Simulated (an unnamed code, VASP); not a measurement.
Given: the input of a run of VASP 6.6.1 on Ag2O.

The input INCAR:

```
SYSTEM = Ag2O
  PREC = Accurate
  ENCUT = 600
  EDIFF = 1E-7
  ISMEAR = -1
  SIGMA = 0.05
  LREAL = .FALSE.
  LASPH = .TRUE.
  NELM = 60
  ALGO = Normal
  ISIF = 3
  LWAVE = .FALSE.
  LCHARG = .FALSE.
  GGA = B5
  ALDAX = 1.0
  AGGAX = 1.0
  AGGAC = 1.0
  ALDAC = 0.0
  IBRION = 2
  NSW = 60
  EDIFFG = -0.01
```

Contents of KPOINTS:

```
regular mesh
0
G
  5 5 5
  0 0 0
```

File POSCAR:

```
Ag2O
1.0
    4.7180000000      0.0000000000      0.0000000000
    0.0000000000      4.7180000000      0.0000000000
    0.0000000000      0.0000000000      4.7180000000
Ag O
4 2
Direct
    0.7500000000      0.2500000000      0.7500000000
    0.7500000000      0.7500000000      0.2500000000
    0.2500000000      0.7500000000      0.7500000000
    0.2500000000      0.2500000000      0.2500000000
    0.5000000000      0.5000000000      0.5000000000
    0.0000000000      0.0000000000      0.0000000000
```

Potentials or basis: VASP PAW PBE potentials, release 64 (Ag, O).

Command:

```bash
$ cat potpaw_PBE.64/Ag/POTCAR potpaw_PBE.64/O/POTCAR > POTCAR
$ mpirun -np 1 vasp_std > vasp.out
```

Question: Translate it to the unnamed code. Potentials there: unnamed-code PAW.

Answer: As run (the cutoff follows the program's own potentials):

Contents of input.yaml:

```yaml
crystal:
  lattice:
    - [4.718, 0.0, 0.0]
    - [0.0, 4.718, 0.0]
    - [0.0, 0.0, 4.718]
  atoms:
    - { symbol: Ag, position: [0.75, 0.25, 0.75] }
    - { symbol: Ag, position: [0.75, 0.75, 0.25] }
    - { symbol: Ag, position: [0.25, 0.75, 0.75] }
    - { symbol: Ag, position: [0.25, 0.25, 0.25] }
    - { symbol: O, position: [0.5, 0.5, 0.5] }
    - { symbol: O, position: [0.0, 0.0, 0.0] }
hamiltonian:
  xc: blyp
  pseudopotentials: { kind: paw }
kpoints:
  mp_grid: { grid: [5, 5, 5] }
scf:
  occupations: { method: fermi_dirac, width: 0.05 }
output:
  forces: true
  stress: true
  eigenvalues: true
relax:
  f_tol: 0.01
  max_steps: 40
  cell: { stress_tol: 0.05 }
```

Potentials or basis: unnamed-code PAW.

Launch:

```console
$ dft run input.yaml --threads 2 --pin off --max-ram 5632MiB --backend cpu --events-out ev --progress --plain --runs-dir out
```

Both were run:

|  | VASP | unnamed code | unnamed code less VASP |
| --- | --- | --- | --- |
| gap on the k mesh at the Fermi level, each at its own relaxed structure (eV) | none | none | - |
| relaxed volume (Å³/atom) | 19.67 | 19.66 | -0.011 |
| relaxed cell length with the largest relative difference (Å) | 4.905 | 4.904 | -0.0009 |
| energy change over the relaxation (meV/atom) | -58 | -57 | +0.9 |

A gap of «none» marks a metal or a gap that the smearing closes. The two sets of potentials don't hold the same shells in valence.

Caveats: the PAW data sets were made with another functional, which shifts forces and pressure a little (VASP); the plane-wave basis is chosen anew once the cell has moved, so the energies of steps on either side of that aren't comparable (unnamed code); the pressure holds a Pulay correction of +0.3 GPa for the finite cutoff (unnamed code); the PAW data sets come from PBE, with cores solved anew for the run's functional, which leaves a small shift of forces and pressure (unnamed code). Zero-point motion and thermal expansion aren't in these numbers. BLYP gives volumes clearly too large for solids.

Run times:

- unnamed code: 13 s of wall time on 2 threads of an Arm Neoverse V1, started by `dft run input.yaml --threads 2 --pin off --max-ram 5632MiB --backend cpu --events-out ev --progress --plain --runs-dir out`.

Each time is that of a single run on a shared host, so it is rough. The unnamed code's time covers its whole relaxation, of 7 steps. The unnamed code was a development build. These times show the scale of the cost.
